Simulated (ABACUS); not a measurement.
# ZrN (Fm-3m) in ABACUS: notebook

The runs below take ZrN through single point, with PBE.

All numbers are computed with ABACUS 3.10.1; they aren't measurements. Logs are shortened: lines on timing, memory, paths and dates and some standing lists are left out, and cuts for length are marked.

**1. The structure**

Symmetry: Fm-3m, No. 225, cubic system. The conventional cell has a = 4.600 Å, b = 4.600 Å, c = 4.600 Å, α = 90.00°, β = 90.00°, γ = 90.00°. Around Zr (site symmetry m-3m) lie 6 N at 2.30 Å. N (site symmetry m-3m) is surrounded by 6 Zr at 2.30 Å.

**2. Single point, PBE**

INPUT

```
INPUT_PARAMETERS
suffix              ZrN
calculation         scf
basis_type          lcao
pseudo_dir          ./
orbital_dir         ./
symmetry            1
dft_functional      pbe
ecutwfc             100
pseudo_rcut         10
nspin               1
nbands              13
ks_solver           genelpa
smearing_method     fd
smearing_sigma      0.00367493
scf_thr             1e-07
scf_nmax            100
mixing_type         broyden
mixing_beta         0.7
cal_force           1
cal_stress          1
out_mul             1
```

STRU

```
ATOMIC_SPECIES
Zr 91.2240 Zr.upf
N 14.0070 N.upf

NUMERICAL_ORBITAL
Zr_confined-atom_8au_3s2p2d1f.orb
N_confined-atom_6au_2s2p1d.orb

LATTICE_CONSTANT
1.8897261246

LATTICE_VECTORS
0.0000000000 2.3000000000 2.3000000000
2.3000000000 0.0000000000 2.3000000000
2.3000000000 2.3000000000 0.0000000000

ATOMIC_POSITIONS
Direct

Zr
0.0
1
0.5000000000 0.5000000000 0.5000000000 1 1 1

N
0.0
1
0.0000000000 0.0000000000 0.0000000000 1 1 1
```

KPT

```
K_POINTS
0
Gamma
10 10 10 0 0 0
```

Potentials or basis: PseudoDojo NC SR 0.4.1 PBE standard, DZP LCAO (the cutoffs set its grid).

Launch:

```bash
OMP_NUM_THREADS=1 mpirun -np 4 abacus > log
```

running log:

```text
ABACUS v3.10.1

               Atomic-orbital Based Ab-initio Computation at UStc

 ------------------------------------------------------------------------------------

 READING GENERAL INFORMATION
                           global_out_dir = OUT.ZrN/
                           global_in_card = INPUT
                               pseudo_dir = ./
                              orbital_dir = ./
                                    DSIZE = 4
                                    GSIZE = 1

 READING UNITCELL INFORMATION
                                    ntype = 2
                  lattice constant (Bohr) = 1.88973
              lattice constant (Angstrom) = 1

 READING ATOM TYPE 1
                               atom label = Zr
                      L=0, number of zeta = 3
                      L=1, number of zeta = 2
                      L=2, number of zeta = 2
                      L=3, number of zeta = 1
             number of atom for this type = 1

 READING ATOM TYPE 2
                               atom label = N
                      L=0, number of zeta = 2
                      L=1, number of zeta = 2
                      L=2, number of zeta = 1
             number of atom for this type = 1

                        TOTAL ATOM NUMBER = 2
DIRECT COORDINATES
    atom                   x                   y                   z     mag                  vx                  vy                  vz
taud_Zr1            0.5000000000        0.5000000000        0.5000000000  0.0000        0.0000000000        0.0000000000        0.0000000000
taud_N1            0.0000000000        0.0000000000        0.0000000000  0.0000        0.0000000000        0.0000000000        0.0000000000

                          Volume (Bohr^3) = 164.214
                             Volume (A^3) = 24.334

 Lattice vectors: (Cartesian coordinate: in unit of a_0)
                   +0                +2.3                +2.3
                 +2.3                  +0                +2.3
                 +2.3                +2.3                  +0
 Reciprocal vectors: (Cartesian coordinate: in unit of 2 pi/a_0)
            -0.217391           +0.217391           +0.217391
            +0.217391           -0.217391           +0.217391
            +0.217391           +0.217391           -0.217391
 The esolver type has been set to : ksdft_lcao

                PAO radial cut off (Bohr) = 10

 Read in pseudopotential file is Zr.upf
                     pseudopotential type = NC
          exchange-correlation functional = PBE
                 nonlocal core correction = 1
                        valence electrons = 12
                                     lmax = 2
                           number of zeta = 4
                     number of projectors = 6
                           L of projector = 0
[... 5 lines left out ...]
                PAO radial cut off (Bohr) = 10

 Read in pseudopotential file is N.upf
                     pseudopotential type = NC
          exchange-correlation functional = PBE
                 nonlocal core correction = 1
                        valence electrons = 5
                                     lmax = 1
                           number of zeta = 2
                     number of projectors = 4
                           L of projector = 0
                           L of projector = 0
                           L of projector = 1
                           L of projector = 1
     initial pseudo atomic orbital number = 14

 SETUP THE ELECTRONS NUMBER
            electron number of element Zr = 12
      total electron number of element Zr = 12
             electron number of element N = 5
       total electron number of element N = 5
            AUTOSET number of electrons:  = 17
                           occupied bands = 9
                                   NLOCAL = 39
                                   NBANDS = 13
                                   NBANDS = 13
                                   NLOCAL = 39

%%%%%%%%%%%%%%%%%%%%%%%%%%%%%%%%%%%%%%%%%%%%%%%%%%%%%%%%%%%%%%%%%%%%%%%%%%%%%%%%%%%%%%%%%%%%%%%%%%%%%%%%%%
 Warning: the number of valence electrons in pseudopotential > 4 for Zr: [Kr] 4d2 5s2
 Pseudopotentials with additional electrons can yield (more) accurate outcomes, but may be less efficient.
 If you're confident that your chosen pseudopotential is appropriate, you can safely ignore this warning.
%%%%%%%%%%%%%%%%%%%%%%%%%%%%%%%%%%%%%%%%%%%%%%%%%%%%%%%%%%%%%%%%%%%%%%%%%%%%%%%%%%%%%%%%%%%%%%%%%%%%%%%%%%
[... 75 lines left out ...]
                       right hand lattice = 1
                        ROTATION MATRICES = 48
                               nkstot_ibz = 47
K-POINTS REDUCTION ACCORDING TO SYMMETRY
     IBZ    DIRECT_X    DIRECT_Y    DIRECT_Z  WEIGHT  ibz2bz
       1  0.00000000  0.00000000  0.00000000  0.0010       0
       2  0.10000000  0.10000000  0.10000000  0.0080       1
       3  0.20000000  0.20000000  0.20000000  0.0080       2
       4  0.30000000  0.30000000  0.30000000  0.0080       3
       5  0.40000000  0.40000000  0.40000000  0.0080       4
       6  0.50000000  0.50000000  0.50000000  0.0040       5
[... 22 lines left out ...]
      29  0.50000000  0.50000000  0.10000000  0.0240      45
      30 -0.20000000  0.40000000  0.40000000  0.0120      46
[... 17 further k points ...]

                               nkstot now = 47
[... K-POINTS DIRECT COORDINATES: 47 rows ...]

           k-point number in this process = 47
       minimum distributed K point number = 47
[... stars of the k points ...]

[... K-POINTS CARTESIAN COORDINATES: 47 rows ...]

[... K-POINTS DIRECT COORDINATES: 47 rows ...]

 SETUP PLANE WAVES FOR WAVE FUNCTIONS
     energy cutoff for wavefunc (unit:Ry) = 100
              fft grid for wave functions = [ 40, 40, 40 ]
                    number of plane waves = 3719
                         number of sticks = 313

 PARALLEL PW FOR WAVE FUNCTIONS
     PROC   COLUMNS(POT)             PW
        1             78            929
        2             78            929
        3             78            930
        4             79            931
 --------------- sum -------------------
        4            313           3719

 SET NONLOCAL PSEUDOPOTENTIAL PROJECTORS
 SET NONLOCAL PSEUDOPOTENTIAL PROJECTORS
 max number of nonlocal projetors among all species is 6

 -------------------------------------------
 SELF-CONSISTENT
 -------------------------------------------

 SETUP SEARCHING RADIUS FOR PROGRAM TO SEARCH ADJACENT ATOMS
                  longest orb rcut (Bohr) = 8
   longest nonlocal projector rcut (Bohr) = 1.58
                     search radius (Bohr) = 19.2
              searching radius is (Bohr)) = 19.2
         searching radius unit is (Bohr)) = 1.89
                         PeriodicBoundary = 1
                        Radius(unit:lat0) = 10.1
                                   glayer = [ 5, 5, 5 ]
                             glayer_minus = [ 4, 4, 4 ]

Find the coordinate range of the input atom(unit:lat0).
                                  min_tau = [ -18.4, -18.4, -18.4 ]
                                  max_tau = [ 20.7, 20.7, 20.7 ]
                                BoxNumber = [ 9, 9, 9 ]

 SETUP EXTENDED REAL SPACE GRID FOR GRID INTEGRATION
                          real space grid = [ 40, 40, 40 ]
                 big cell numbers in grid = [ 8, 8, 8 ]
             meshcell numbers in big cell = [ 5, 5, 5 ]
                        extended fft grid = [ 13, 13, 13 ]
                dimension of extened grid = [ 35, 35, 35 ]
                            UnitCellTotal = 125
              Atom number in sub-FFT-grid = 2
    Local orbitals number in sub-FFT-grid = 39
                                ParaV.nnr = 35548
                                 init_chg = atomic

 LCAO ALGORITHM --------------- ION=   1  ELEC=   1--------------------------------

 Density error is 0.133448489723
----------------------------------------------------------
     Energy           Rydberg                 eV
----------------------------------------------------------
 E_KohnSham     -121.9633313484      -1659.3962534007
 E_Harris       -122.0696203657      -1660.8423896702
 E_Fermi        1.3062408491         17.7723185086
----------------------------------------------------------
[... 91 lines left out ...]
 Density error is 2.10745368609e-08
----------------------------------------------------------
     Energy           Rydberg                 eV
----------------------------------------------------------
 E_KohnSham     -122.2393843898      -1663.1521477139
 E_KS(sigma->0) -122.2391549699      -1663.1490262950
 E_Harris       -122.2393843892      -1663.1521477057
 E_band         -2.0192565850        -27.4733952797
 E_one_elec     -5.0916189302        -69.2750294947
 E_Hartree      13.3156494135        181.1687045936
 E_xc           -26.2829600058       -357.5980163851
 E_Ewald        -104.1799960274      -1417.4415635898
 E_entropy(-TS) -0.0004588399        -0.0062428378
 E_descf        0.0000000000         0.0000000000
 E_exx          0.0000000000         0.0000000000
 E_Fermi        1.2975426864         17.6539739337
----------------------------------------------------------

 charge density convergence is achieved
 final etot is -1663.1521477 eV
 EFERMI = 17.653973934 eV

 STATE ENERGY(eV) AND OCCUPATIONS    NSPIN == 1
 1/47 kpoint (Cartesian) = 0.0000 0.0000 0.0000 (682 pws)
       1       -32.0538     0.00200000
       2       -9.67959     0.00200000
       3       -9.67959     0.00200000
       4       -9.67959     0.00200000
       5        1.40199     0.00200000
       6        14.9648     0.00200000
       7        14.9648     0.00200000
       8        14.9648     0.00200000
       9        17.2167     0.00199968
      10        17.2167     0.00199968
      11        17.2167     0.00199968
      12        19.1751    1.22758e-16
      13        19.1751    1.22758e-16
[... 61 lines left out ...]
 6/47 kpoint (Cartesian) = 0.10870 0.10870 0.10870 (676 pws)
       1       -31.9190     0.00800000
       2       -10.7928     0.00800000
       3       -9.77149     0.00800000
       4       -9.77149     0.00800000
       5        3.53990     0.00800000
       6        10.0030     0.00800000
       7        11.9655     0.00800000
       8        11.9655     0.00800000
       9        20.6244    1.26462e-28
      10        20.6481    7.87696e-29
      11        20.6481    7.87696e-29
      12        22.3816    6.90902e-44
      13        25.2199    1.53442e-68

[... levels at 41 further k points ...]

 correction force for each atom along direction 1 is -2.05972e-14
 correction force for each atom along direction 2 is -1.42584e-15
 correction force for each atom along direction 3 is 2.48526e-15
------------------------------------------------------------------------------------------
 TOTAL-FORCE (eV/Angstrom)
------------------------------------------------------------------------------------------
                       Zr1         0.0000000000         0.0000000000         0.0000000000
                        N1         0.0000000000         0.0000000000         0.0000000000
------------------------------------------------------------------------------------------

----------------------------------------------------------------
 TOTAL-STRESS (KBAR)
----------------------------------------------------------------
        -2.8509009111         0.0000000000         0.0000000000
        -0.0000000000        -2.8509009111         0.0000000000
        -0.0000000000         0.0000000000        -2.8509009111
----------------------------------------------------------------
 TOTAL-PRESSURE: -2.850901 KBAR

 --------------------------------------------
 !FINAL_ETOT_IS -1663.1521477138785485 eV
 --------------------------------------------
```

Wall time 7.2 s (4 MPI ranks of AMD EPYC 7B13 (Zen 3), shared host); peak memory 0.44 GiB.

What came out:

| Item | Value |
| --- | --- |
| Free energy | -1663.1521 eV |
| Pressure | -0.3 GPa |
| Band gap on the k mesh | none (metal or under the smearing width) |
| Mulliken charges | Zr +0.81; N -0.81 e |

Levels at points of the mesh, in eV from the Fermi level:
```csv
k point,band 5,band 6,band 7,band 8,band 9,band 10,band 11,band 12,band 13
"(0.00, 0.00, 0.00)",-16.25,-2.69,-2.69,-2.69,-0.44,-0.44,-0.44,1.52,1.52
"(0.50, 0.50, 0.50)",-14.11,-7.65,-5.69,-5.69,2.97,2.99,2.99,4.73,7.57
"(0.50, 0.50, 0.00)",-15.73,-4.62,-3.48,-3.21,-3.21,3.28,4.40,4.40,4.82
```

Caveat: the atomic orbitals were generated for these runs and aren't a published set; Mulliken charges move with the basis; the basis of atomic orbitals isn't converged, which shifts pressures, moduli and gaps.

**3. Single point, PBE (atoms moved at random, drawn with an rms of 0.05 Å)**

INPUT is that of step 2.

STRU: that of step 2 with these lines changed.

```diff
@@ -22,3 +22,3 @@
 1
-0.5000000000 0.5000000000 0.5000000000 1 1 1
+0.4990760000 0.5041850000 0.4978280000 1 1 1
 
@@ -27,2 +27,2 @@
 1
-0.0000000000 0.0000000000 0.0000000000 1 1 1
+0.0004270000 -0.0045650000 0.0064170000 1 1 1
```

KPT is that of step 2.

Potentials or basis: PseudoDojo NC SR 0.4.1 PBE standard, DZP LCAO (the cutoffs set its grid).

Launch:

```bash
OMP_NUM_THREADS=1 mpirun -np 4 abacus > log
```

Wall time 15 s (4 MPI ranks of AMD EPYC 7B13 (Zen 3), shared host); peak memory 0.56 GiB.

The run converged. Its results:

* Free energy: -1663.1481 eV
* Pressure: -0.2 GPa
* Largest force: 0.286 eV/Å
* Band gap on the k mesh: none (metal or under the smearing width)
* Mulliken charges: Zr +0.81; N -0.81 e

Forces in eV/Å, atoms in the order of the input:
```
Zr  -0.004  0.229 -0.171
N    0.004 -0.229  0.171
```

Stress tensor (GPa, compression positive):
```
-0.26  0.00  0.00
 0.00 -0.14  0.04
 0.00  0.04 -0.19
```

Caveat: the atomic orbitals were generated for these runs and aren't a published set; Mulliken charges move with the basis; the basis of atomic orbitals isn't converged, which shifts pressures, moduli and gaps.

**4. Single point, PBE**

INPUT is that of step 3.

STRU

```
ATOMIC_SPECIES
Zr 91.2240 Zr.upf
N 14.0070 N.upf

NUMERICAL_ORBITAL
Zr_confined-atom_8au_4s3p3d1f.orb
N_confined-atom_6au_3s3p2d1f.orb

LATTICE_CONSTANT
1.8897261246

LATTICE_VECTORS
0.0000000000 2.3000000000 2.3000000000
2.3000000000 0.0000000000 2.3000000000
2.3000000000 2.3000000000 0.0000000000

ATOMIC_POSITIONS
Direct

Zr
0.0
1
0.5000000000 0.5000000000 0.5000000000 1 1 1

N
0.0
1
0.0000000000 0.0000000000 0.0000000000 1 1 1
```

KPT is that of step 3.

Potentials or basis: PseudoDojo NC SR 0.4.1 PBE standard, TZDP LCAO (the cutoffs set its grid).

Launch:

```bash
OMP_NUM_THREADS=1 mpirun -np 4 abacus > log
```

Run time: 14 s. Hardware: 4 MPI ranks of AMD EPYC 7B13 (Zen 3), shared host; peak memory 0.6 GiB.

The run converged. Its results:

* Free energy: -1663.2173 eV
* Pressure: -0.4 GPa
* Band gap on the k mesh: none (metal or under the smearing width)
* Mulliken charges: Zr +0.95; N -0.95 e

Levels at points of the mesh, in eV from the Fermi level:
| k point | band 6 | band 7 | band 8 | band 9 | band 10 | band 11 | band 12 | band 13 |
| --- | --- | --- | --- | --- | --- | --- | --- | --- |
| (0.00, 0.00, 0.00) | -2.69 | -2.69 | -2.69 | -0.43 | -0.43 | -0.43 | 1.53 | 1.53 |
| (0.50, 0.50, 0.50) | -7.66 | -5.69 | -5.69 | 2.93 | 2.99 | 2.99 | 4.72 | 7.55 |
| (0.50, 0.50, 0.00) | -4.62 | -3.47 | -3.21 | -3.21 | 3.29 | 4.41 | 4.41 | 4.81 |

Caveat: the atomic orbitals were generated for these runs and aren't a published set; Mulliken charges move with the basis; the basis of atomic orbitals isn't converged, which shifts pressures, moduli and gaps.

**5. Summary**

| potentials or basis | cell | gap on the mesh (eV) | pressure (GPa) |
| --- | --- | --- | --- |
| PseudoDojo NC SR 0.4.1 PBE standard, DZP LCAO (the cutoffs set its grid) | as given | none | -0.3 |
| PseudoDojo NC SR 0.4.1 PBE standard, DZP LCAO (the cutoffs set its grid) | atoms moved at random, drawn with an rms of 0.05 Å | none | -0.2 |
| PseudoDojo NC SR 0.4.1 PBE standard, TZDP LCAO (the cutoffs set its grid) | as given | none | -0.4 |

Alike in all rows: task single point; level PBE; no spin polarisation; k mesh 10 × 10 × 10; cutoff (eV) 1361; smearing fermi-dirac 0.05 eV.

Caveats: the atomic orbitals were generated for these runs and aren't a published set; the basis of atomic orbitals isn't converged, which shifts pressures, moduli and gaps.

Total energies depend on the potentials used, so only differences within one code and one set of settings carry meaning.
